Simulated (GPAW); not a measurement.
A run of GPAW 26.7.0 is set up as follows.

The input run.py:

```python
from ase import Atoms
from ase.filters import FrechetCellFilter
from ase.io import write
from ase.optimize import BFGS
from ase.units import GPa
from gpaw import GPAW, PW, setup_paths

setup_paths.insert(0, '.')

atoms = Atoms(['Pb', 'Pb'],
              cell=[[0.0, 3.4390000555, 3.4390000555],
                    [3.4390000555, 0.0, 3.4390000555],
                    [3.4390000555, 3.4390000555, 0.0]],
              scaled_positions=[[0.25, 0.25, 0.25],
                                [0.0, 0.0, 0.0]],
              pbc=True)

calc = GPAW(mode=PW(600),
            xc='PBEsol',
            kpts={'size': (7, 7, 7), 'gamma': True},
            occupations={'name': 'fermi-dirac', 'width': 0.05},
            nbands=24,
            convergence={'density': 1e-05, 'forces': 0.0001},
            maxiter=150,
            txt='gpaw.txt')
atoms.calc = calc
opt = BFGS(FrechetCellFilter(atoms, scalar_pressure=10 * GPa), trajectory='relax.traj', logfile='-')
done = opt.run(fmax=0.02, steps=60)
calc.write('gs.gpw')
write('result.traj', atoms)
print('Converged:', done)
print('Cell:', atoms.cell.cellpar().round(4))
print('Volume:', round(atoms.get_volume(), 4))
print(atoms.get_scaled_positions().round(5))
```

Potentials or basis: PAW data sets generated in the run's folder for this functional, pw.

Run with:

```bash
$ gpaw-setup -f PBEsol Pb
$ OMP_NUM_THREADS=1 python run.py
```

Task: What does it give for the band gap on the k mesh?

Result: None (metal or under the smearing width).

Task: What does it give for the relaxed cell?

Result: a = 4.558 Å, b = 4.558 Å, c = 4.558 Å, α = 60.00°, β = 60.00°, γ = 60.00°.

Step by step:
| step | energy change (eV) | largest force (eV/Å) | pressure (GPa) | volume (Å³) |
| --- | --- | --- | --- | --- |
| 1 | 0.0000 | 0.0000 | 0.13 | 81.34 |
| 2 | 0.0278 | 0.0000 | 2.06 | 77.09 |
| 3 | 0.5205 | 0.0000 | 12.44 | 64.90 |
| 4 | 0.3597 | 0.0000 | 9.65 | 67.24 |
| 5 | 0.3784 | 0.0000 | 9.99 | 66.94 |

Caveat: the real-space grid changes only in steps as the cell moves; the volume moved by over 15 % at a fixed basis, so the end points are rough. Spin-orbit coupling is left out, which matters for the levels of Pb.

Timing: the PBEsol cell relaxation behind this (2 atoms in its input) took 4.4 min of wall time on one thread of Intel Xeon at 2.5 GHz (Skylake/Cascade Lake). The host was shared, so the time is rough.
